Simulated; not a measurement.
# TiS2: projected density of states with RPBE+D3(BJ)+U

TiS2:

```xyz
3
Lattice="3.4120 0.0000 0.0000 -1.7060 2.9549 0.0000 0.0000 0.0000 5.6950" Properties=species:S:1:pos:R:3 pbc="T T T"
Ti    0.0000    0.0000    0.0000
S     1.7060    0.9850    4.2713
S     0.0000    1.9699    1.4238
```

```
Program             : unnamed code
Task                : projected density of states
Functional          : RPBE
Dispersion          : D3(BJ)
Potentials or basis : built-in PAW
Cutoff              : 420 eV (not typed: the program's choice for these potentials)
k mesh              : 9 × 9 × 5
Occupations         : methfessel-paxton, width 0.1 eV
Spin                : no spin polarisation
Hubbard terms       : Ti d U = 7 eV
Hubbard projectors  : ortho-atomic (the default)
Double counting     : fll (the default)
```

The pressure is -4.7 GPa and the largest force is 0.132 eV/Å. The band gap on the k mesh is 1.54 eV, indirect (least direct gap 1.83 eV).

Forces in eV/Å, atoms in the order of the input:
```
Ti   0.000  0.000  0.000
S    0.000  0.000  0.132
S    0.000  0.000 -0.132
```

Stress tensor (GPa, compression positive):
```
-4.96  0.00  0.00
 0.00 -4.96  0.00
 0.00  0.00 -4.30
```

Levels at points of the mesh, in eV from the valence-band top:
| k point | band 9 | band 10 | band 11 | band 12 | band 13 | band 14 | band 15 | band 16 |
| --- | --- | --- | --- | --- | --- | --- | --- | --- |
| (0.00, 0.00, 0.00) | -3.03 | -0.06 | 0.00 | 0.00 | 1.83 | 1.83 | 2.39 | 3.27 |

States per cell in windows of 1 eV (zero at the valence-band top; states under -8 eV left out):
```csv
from (eV),total,S 3p,Ti 3d,Ti 4s,S 3s,Ti 3s,Ti 3p
-8.0,0.00,0.00,0.00,0.00,0.00,0.00,0.00
-7.0,0.00,0.00,0.00,0.00,0.00,0.00,0.00
-6.0,0.09,0.07,0.01,0.01,0.00,0.00,0.00
-5.0,2.77,2.15,0.34,0.15,0.07,0.02,0.01
-4.0,2.65,1.78,0.68,0.06,0.08,0.01,0.01
-3.0,3.36,2.37,0.81,0.02,0.10,0.00,0.01
-2.0,2.32,2.01,0.20,0.01,0.05,0.00,0.01
-1.0,0.81,0.73,0.06,0.00,0.01,0.00,0.00
0.0,0.00,0.00,0.00,0.00,0.00,0.00,0.00
1.0,1.07,0.11,0.90,0.01,0.02,0.00,0.00
2.0,5.11,1.14,3.72,0.03,0.09,0.00,0.00
3.0,3.82,0.85,2.83,0.02,0.05,0.00,0.00
4.0,0.00,0.00,0.00,0.00,0.00,0.00,0.00
5.0,0.08,0.00,0.00,0.00,0.00,0.00,0.00
6.0,0.97,0.05,0.01,0.09,0.01,0.01,0.00
7.0,2.01,0.12,0.03,0.28,0.06,0.01,0.00
```

Eigenvalues of the final occupation matrices:
```
  site  spin  trace               eigenvalues
site 1     1   1.16  0.09 0.10 0.10 0.44 0.44
```

It took 2.6 s on 2 threads of AMD EPYC 9R45 96-Core Processor (Zen 5), on a shared host, peak memory 0.48 GiB.

Caveat: odd divisions of the mesh miss points on the zone boundary, where band edges often lie, so the gap on the mesh can be too wide; the PAW data sets come from PBE, with cores solved anew for the run's functional, which leaves a small shift of forces and pressure. A k mesh can miss the band edges.
